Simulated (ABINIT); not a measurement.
Crystal: Te2Au.

```
CELL_PARAMETERS angstrom
3.59735 -2.20730 0.00000
3.59735 2.20730 0.00000
-0.00336 0.00000 5.07030
ATOMIC_POSITIONS crystal
Au 0.00000 0.00000 0.00000
Te 0.31065 0.31065 0.71167
Te 0.68935 0.68935 0.28833
```

Program: ABINIT 10.8.3 (patched build). Alike in all runs: task single point; level LDA; potentials or basis JTH PAW LDA v2.0; no spin polarisation; cell as given; cutoff (eV) 680; smearing fermi-dirac 0.05 eV. Hardware: 1 thread of Arm Neoverse V1, on a shared host.

**Question.** Order these runs on this cell by their wall time, lowest first.
A. k mesh 3 × 3 × 2; mesh quality coarse
B. k mesh 4 × 4 × 3; mesh quality coarse
C. k mesh 6 × 6 × 4; mesh quality not flagged

**Answer.** A (25 s), B (62 s), C (160 s).

Caveats: some runs use coarse meshes.

Not every run made on this cell is shown here.
